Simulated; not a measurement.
**NbRh under changes of volume**

One of the cells (15.383 Å³/atom); the others are scaled copies at fixed shape and fractional positions:

```
Rh Nb
1.0
     2.84200    0.00000    0.00000
     0.00000    2.84200    0.00000
     0.00000    0.00000    3.80900
Rh Nb
1 1
Direct
  0.50000 0.50000 0.50000
  0.00000 0.00000 0.00000
```

```yaml
Program: an electronic-structure code
Functional: r2SCAN
Potentials_or_basis: built-in PAW
Cutoff: "500 eV (not typed: the program's choice for these potentials)"
k_mesh: 9 × 9 × 7
Occupations: fermi-dirac, width 0.05 eV
Spin: no spin polarisation
```

| volume (Å³/atom) | energy over the lowest point (meV/atom) | pressure (GPa) |
| --- | --- | --- |
| 14.460 | 71.28 | 21.4 |
| 14.767 | 36.68 | 14.8 |
| 15.075 | 14.04 | 8.9 |
| 15.383 | 2.18 | 3.6 |
| 15.690 | 0.00 | -1.1 |
| 15.998 | 6.52 | -5.4 |
| 16.306 | ? | ? |

Q: What does the run at 16.306 Å³/atom give?

A: Energy over the lowest point 20.87 meV/atom; pressure -9.3 GPa.

Worked out: A Birch-Murnaghan fit of order 3 (a polynomial in V^(-2/3)) to the other rows has its minimum at 15.61 Å³/atom with B0 = V·E''(V) = 236 GPa and B' = 4.5 at fixed shape and positions, which overstates the stiffness. It gives 20.83 meV/atom at 16.306 Å³/atom, against the run's 20.87, and -dE/dV = -9.3 GPa, against -9.3.

Energies are extrapolated to zero smearing.

Caveats: the PAW data sets come from PBE, with cores solved anew for the run's functional, which leaves a small shift of forces and pressure.

Time and hardware: 7 timed runs behind this (r2SCAN single point; inputs of 2 atoms) needed 3.4 to 4.9 s of wall time each (median 3.5 s), on 2 threads of AMD EPYC (Zen 3). Launch command: `dft run input.yaml --threads 2 --pin off --max-ram 5632MiB --backend cpu --events-out ev --progress --plain --runs-dir out`. The hosts were shared, and the program was a development build.
